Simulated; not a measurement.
# YZn: what the smearing changes

Aim: hold YZn and all else fixed and vary the smearing, to see how far energy and properties move.

Computed with an electronic-structure code (DFT, r2SCAN, all-electron LAPW, scalar-relativistic, unless a step's input says otherwise).

2 further runs of the same task are left out: 2 that didn't finish.

## (1) The starting structure

The structure is cubic, space group Fm-3m (No. 225). Conventional cell: a = 5.926 Å, b = 5.926 Å, c = 5.926 Å, α = 90.00°, β = 90.00°, γ = 90.00°. Y (site symmetry m-3m) is surrounded by 6 Zn at 2.96 Å. Zn (site symmetry m-3m) is surrounded by 6 Y at 2.96 Å.

As a file:

```
CELL_PARAMETERS angstrom
0.00000 2.96299 2.96299
2.96299 0.00000 2.96299
2.96299 2.96299 0.00000
ATOMIC_POSITIONS crystal
Y 0.00000 0.00000 0.00000
Zn 0.50000 0.50000 0.50000
```

Structure from a Materials Project entry, not relaxed further.

Atoms are numbered in the order of the input: Y1, Zn2.

## (2) With Fermi–Dirac smearing of 0.28 eV

The input, input.yaml:

```yaml
crystal:
  lattice:
    - [0.0, 2.962987, 2.962987]
    - [2.962987, 0.0, 2.962987]
    - [2.962987, 2.962987, 0.0]
  atoms:
    - { symbol: "Y", position: [0.0, 0.0, 0.0] }
    - { symbol: Zn, position: [0.5, 0.5, 0.5] }
kpoints:
  mp_grid: { grid: [11, 11, 11] }
scf:
  occupations: { method: fermi_dirac, width: 0.28 }
hamiltonian:
  xc: r2scan
  pseudopotentials: { kind: all_electron, lapw: { basis_error: 0.0005 } }
output:
  forces: true
  stress: true
  eigenvalues: true
```

Started as:

```
> dft run input.yaml --threads 1 --pin off --max-ram 2048MiB --backend cpu --events-out ev --progress --plain --runs-dir out
```

What it wrote, shortened:

```text
LAPW: plane waves up to 7.469 Å⁻¹, error target 5.0e-4 eV per atom; small_component_spin mean_spin; Zn in spheres of 1.507 Å, 20 of its electrons in bands, Dirac shells []; Y in spheres of 1.456 Å, 27 of its electrons in bands, Dirac shells []
band count auto-derived: 31 (N_el = 47.0; filled up to band 24; 29 by the electrons, moments and atoms)
[...]
Pseudopotentials: kind: all_electron
Pseudopotential: Y, LAPW, valence charge 27, Koelling and Harmon's equation, gaussian nucleus
Pseudopotential: Zn, LAPW, valence charge 20, Koelling and Harmon's equation, gaussian nucleus
Functional definition: r2SCAN
[...]
Crystal: 2 atoms, lattice volume = 52.026 Å³
Basis set: ecut = 212.54900674668235 eV, 339 PW (Γ), exchange–correlation at level 3
Bands: 31, of which v1, the nominal top of the filled ones, is band 24 counted from 1 (23 counted from 0)
Symmetry: 48 space group operations
Space group: Fm-3m (ITA 225), of the structure as read, at distance tolerance 3.7e-5 Å
k-points: 56 of 1331
[...]
SCF iter   1: F=—  HF=-141015.860284 eV  |F-HF|=—  |Δ(HF+E_count)|=         —  Δρ=1.03e-2  dr2=9.10e-2  dr2_τ=1.07e-1  ethr=1.93e-4  ⟨swp⟩=3.0  Hψ=10927  notcnv=0
[...]
the basis was enlarged: its passes take 887.0 KiB over the memory plan, 1 of 1 planned eigensolver slots
[...]
SCF iter  10: F=-141015.881357 eV  HF=-141015.881357 eV  |F-HF|=1.11e-8  |Δ(HF+E_count)|=   4.38e-8  Δρ=5.27e-6  dr2=3.02e-8  dr2_τ=1.59e-8  ethr=3.19e-10  ⟨swp⟩=3.0  Hψ=5299  notcnv=0
[...]
SCF converged after 10 iterations
Free energy (F): -141015.881357 eV
[...]
E sigma→0 (E₀):  -141015.639803 eV
Entropy (-TS):   -0.483108 eV (-241.554 meV/atom)
Fermi energy:    10.396317 eV
[...]
--- Forces (eV/Å), atoms counted from 1 ---
  atom   1  Y      0.00000000     0.00000000    -0.00000000
  atom   2  Zn     0.00000000    -0.00000000     0.00000000
[...]
--- Stress (GPa, compression-positive) ---
       -0.424215      -0.000000       0.000000
       -0.000000      -0.424215       0.000000
        0.000000       0.000000      -0.424215
  P = ⅓ Tr σ = -0.4242 GPa (-4.242 kbar)
--- Band table (eV; the first three rows and the last of 56) ---
[...]
```

Run time: 17 s. Hardware: 1 thread, shared host.

Result: pressure -0.42 GPa; no gap.

## (3) With Gaussian smearing of 0.2 eV

input.yaml, as its differences from that of step 2:

```diff
@@ -11,3 +11,3 @@
 scf:
-  occupations: { method: fermi_dirac, width: 0.28 }
+  occupations: { method: gaussian, width: 0.2 }
 hamiltonian:
```

Started as:

```
> dft run input.yaml --threads 1 --pin off --max-ram 2048MiB --backend cpu --events-out ev --progress --plain --runs-dir out
```

What it wrote, shortened:

```text
LAPW: plane waves up to 7.469 Å⁻¹, error target 5.0e-4 eV per atom; small_component_spin mean_spin; Zn in spheres of 1.507 Å, 20 of its electrons in bands, Dirac shells []; Y in spheres of 1.456 Å, 27 of its electrons in bands, Dirac shells []
[...]
[... 4 set-up lines as earlier in the session ...]
[...]
Crystal: 2 atoms, lattice volume = 52.026 Å³
Basis set: ecut = 212.54900674668235 eV, 339 PW (Γ), exchange–correlation at level 3
Bands: 29, of which v1, the nominal top of the filled ones, is band 24 counted from 1 (23 counted from 0)
[... 2 set-up lines as earlier in the session ...]
k-points: 56 of 1331
[...]
the basis was enlarged: its passes take 1021.4 KiB over the memory plan, 1 of 1 planned eigensolver slots
[...]
SCF iter  10: F=-141015.654956 eV  HF=-141015.654956 eV  |F-HF|=9.20e-9  |Δ(HF+E_count)|=   1.46e-8  Δρ=4.42e-6  dr2=2.08e-8  dr2_τ=1.22e-8  ethr=2.62e-10  ⟨swp⟩=3.0  Hψ=4929  notcnv=0
[...]
SCF converged after 10 iterations
Free energy (F): -141015.654956 eV
[...]
E sigma→0 (E₀):  -141015.636956 eV
Entropy (-TS):   -0.036001 eV (-18.000 meV/atom)
Fermi energy:    10.407948 eV
[...]
--- Forces (eV/Å), atoms counted from 1 ---
  atom   1  Y      0.00000000    -0.00000000     0.00000000
  atom   2  Zn    -0.00000000    -0.00000000     0.00000000
[...]
--- Stress (GPa, compression-positive) ---
       -0.796423      -0.000000       0.000000
       -0.000000      -0.796423       0.000000
        0.000000       0.000000      -0.796423
  P = ⅓ Tr σ = -0.7964 GPa (-7.964 kbar)
--- Band table (eV; the first three rows and the last of 56) ---
[...]
```

Run time: 15 s. Hardware: 1 thread, shared host.

Read from it: pressure -0.80 GPa; no gap.

## (4) With Gaussian smearing of 0.05 eV

input.yaml, as its differences from that of step 3:

```diff
@@ -11,3 +11,3 @@
 scf:
-  occupations: { method: gaussian, width: 0.2 }
+  occupations: { method: gaussian, width: 0.05 }
 hamiltonian:
```

Started as:

```
> dft run input.yaml --threads 1 --pin off --max-ram 2048MiB --backend cpu --events-out ev --progress --plain --runs-dir out
```

What it wrote, shortened:

```text
LAPW: plane waves up to 7.469 Å⁻¹, error target 5.0e-4 eV per atom; small_component_spin mean_spin; Zn in spheres of 1.507 Å, 20 of its electrons in bands, Dirac shells []; Y in spheres of 1.456 Å, 27 of its electrons in bands, Dirac shells []
[...]
[... 4 set-up lines as earlier in the session ...]
[...]
Crystal: 2 atoms, lattice volume = 52.026 Å³
Basis set: ecut = 212.54900674668235 eV, 339 PW (Γ), exchange–correlation at level 3
Bands: 29, of which v1, the nominal top of the filled ones, is band 24 counted from 1 (23 counted from 0)
[... 2 set-up lines as earlier in the session ...]
k-points: 56 of 1331
[...]
the basis was enlarged: its passes take 1021.4 KiB over the memory plan, 1 of 1 planned eigensolver slots
[...]
SCF iter   7: F=-141015.637892 eV  HF=-141015.637892 eV  |F-HF|=1.75e-8  |Δ(HF+E_count)|=   3.39e-6  Δρ=5.04e-6  dr2=1.78e-8  dr2_τ=1.88e-8  ethr=4.33e-9  ⟨swp⟩=3.0  Hψ=4918  notcnv=0
[...]
SCF converged after 7 iterations
Free energy (F): -141015.637892 eV
[...]
E sigma→0 (E₀):  -141015.637102 eV
Entropy (-TS):   -0.001579 eV (-0.790 meV/atom)
Fermi energy:    10.381930 eV
[...]
--- Forces (eV/Å), atoms counted from 1 ---
  atom   1  Y      0.00000000    -0.00000000    -0.00000000
  atom   2  Zn     0.00000000    -0.00000000    -0.00000000
[...]
--- Stress (GPa, compression-positive) ---
       -0.792358      -0.000000       0.000000
       -0.000000      -0.792358      -0.000000
        0.000000      -0.000000      -0.792358
  P = ⅓ Tr σ = -0.7924 GPa (-7.924 kbar)
--- Band table (eV; the first three rows and the last of 56) ---
[...]
```

Wall time 12 s (1 thread, shared host).

Read from it: pressure -0.79 GPa; no gap.

## (5) With Fermi–Dirac smearing of 0.01 eV

input.yaml, as its differences from that of step 4:

```diff
@@ -11,3 +11,3 @@
 scf:
-  occupations: { method: gaussian, width: 0.05 }
+  occupations: { method: fermi_dirac, width: 0.01 }
 hamiltonian:
```

Started as:

```
> dft run input.yaml --threads 1 --pin off --max-ram 2048MiB --backend cpu --events-out ev --progress --plain --runs-dir out
```

What it wrote, shortened:

```text
LAPW: plane waves up to 7.469 Å⁻¹, error target 5.0e-4 eV per atom; small_component_spin mean_spin; Zn in spheres of 1.507 Å, 20 of its electrons in bands, Dirac shells []; Y in spheres of 1.456 Å, 27 of its electrons in bands, Dirac shells []
[...]
[... 4 set-up lines as earlier in the session ...]
[...]
Crystal: 2 atoms, lattice volume = 52.026 Å³
Basis set: ecut = 212.54900674668235 eV, 339 PW (Γ), exchange–correlation at level 3
Bands: 29, of which v1, the nominal top of the filled ones, is band 24 counted from 1 (23 counted from 0)
[... 2 set-up lines as earlier in the session ...]
k-points: 56 of 1331
[...]
the basis was enlarged: its passes take 1021.4 KiB over the memory plan, 1 of 1 planned eigensolver slots
[...]
SCF iter   7: F=-141015.637526 eV  HF=-141015.637526 eV  |F-HF|=1.36e-8  |Δ(HF+E_count)|=   3.19e-6  Δρ=4.38e-6  dr2=1.38e-8  dr2_τ=1.67e-8  ethr=3.95e-9  ⟨swp⟩=3.0  Hψ=4914  notcnv=0
[...]
SCF converged after 7 iterations
Free energy (F): -141015.637526 eV
[...]
E sigma→0 (E₀):  -141015.637447 eV
Entropy (-TS):   -0.000157 eV (-0.079 meV/atom)
Fermi energy:    10.375381 eV
[...]
--- Forces (eV/Å), atoms counted from 1 ---
  atom   1  Y      0.00000000    -0.00000000     0.00000000
  atom   2  Zn    -0.00000000     0.00000000     0.00000000
[...]
--- Stress (GPa, compression-positive) ---
       -0.791283       0.000000       0.000000
        0.000000      -0.791283      -0.000000
        0.000000      -0.000000      -0.791283
  P = ⅓ Tr σ = -0.7913 GPa (-7.913 kbar)
--- Band table (eV; the first three rows and the last of 56) ---
[...]
```

Run time: 12 s. Hardware: 1 thread, shared host.

Result: pressure -0.79 GPa; no gap.

## (6) With tetrahedron filling

input.yaml, as its differences from that of step 5:

```diff
@@ -11,3 +11,3 @@
 scf:
-  occupations: { method: fermi_dirac, width: 0.01 }
+  occupations: { method: tetrahedron }
 hamiltonian:
```

Started as:

```
> dft run input.yaml --threads 1 --pin off --max-ram 2048MiB --backend cpu --events-out ev --progress --plain --runs-dir out
```

What it wrote, shortened:

```text
Warning: output.forces, output.stress, relax.cell or npt_langevin: where a Kohn–Sham band that disperses or a degenerate level is filled in part under the method tetrahedron, the forces or the stress that this run publishes need not agree with its energy (scf.occupations.method in the [...]
LAPW: plane waves up to 7.469 Å⁻¹, error target 5.0e-4 eV per atom; small_component_spin mean_spin; Zn in spheres of 1.507 Å, 20 of its electrons in bands, Dirac shells []; Y in spheres of 1.456 Å, 27 of its electrons in bands, Dirac shells []
[...]
[... 4 set-up lines as earlier in the session ...]
[...]
davidson cushion auto → on  (no smearing: the cushion is to keep the highest requested band from converging to the state above it; pin scf.eigensolver.cushion to override)
Crystal: 2 atoms, lattice volume = 52.026 Å³
[...]
the basis was enlarged: its passes take 1021.4 KiB over the memory plan, 1 of 1 planned eigensolver slots
[...]
SCF iter  10: F=-141015.636559 eV  HF=-141015.636559 eV  |F-HF|=9.72e-9  |Δ(HF+E_count)|=   1.90e-8  Δρ=4.41e-6  dr2=2.06e-8  dr2_τ=1.36e-8  ethr=2.70e-10  ⟨swp⟩=3.0  Hψ=5461  notcnv=0
[...]
SCF converged after 10 iterations
Stability not checked: this state was not tested for a lower state beside it, because cold or Methfessel-Paxton smearing, or corrected tetrahedra, fill the levels in a way that the test cannot read (fill_not_monotonic; see scf.lower_state_search)
Free energy (F): -141015.636559 eV
[...]
E sigma→0 (E₀):  -141015.636559 eV
Fermi energy:    10.395970 eV
[...]
--- Forces (eV/Å), atoms counted from 1 ---
  atom   1  Y      0.00000000    -0.00000000     0.00000000
  atom   2  Zn     0.00000000    -0.00000000     0.00000000
[...]
--- Stress (GPa, compression-positive) ---
       -0.819315      -0.000000      -0.000000
       -0.000000      -0.819315       0.000000
       -0.000000       0.000000      -0.819315
  P = ⅓ Tr σ = -0.8193 GPa (-8.193 kbar)
--- Band table (eV; the first three rows and the last of 56) ---
[...]
```

Run time: 15 s. Hardware: 1 thread, shared host.

## (7) The sweep in one table

| smearing | energy from the first row (meV/atom) | SCF cycles, all passes | time |
| --- | --- | --- | --- |
| Fermi–Dirac smearing of 0.28 eV | 0.00 | 10 | 17 s |
| Gaussian smearing of 0.2 eV | 1.42 | 10 | 15 s |
| Gaussian smearing of 0.05 eV | 1.35 | 7 | 12 s |
| Fermi–Dirac smearing of 0.01 eV | 1.18 | 7 | 12 s |
| tetrahedron filling | 1.62 | 10 | 15 s |

Energies are those extrapolated to zero smearing.

## (8) Outcome

| quantity | value |
| --- | --- |
| largest change of energy from «Fermi–Dirac smearing of 0.28 eV» (zero smearing) | 1.6 meV/atom (tetrahedron filling) |
| pressure, lowest to highest (LAPW) | -0.80 to -0.42 GPa |

What this shows: Across the runs the energy spans 1.6 meV/atom. The pressure spans 0.37 GPa (LAPW, the tetrahedron run left out, since its derivatives are unreliable).
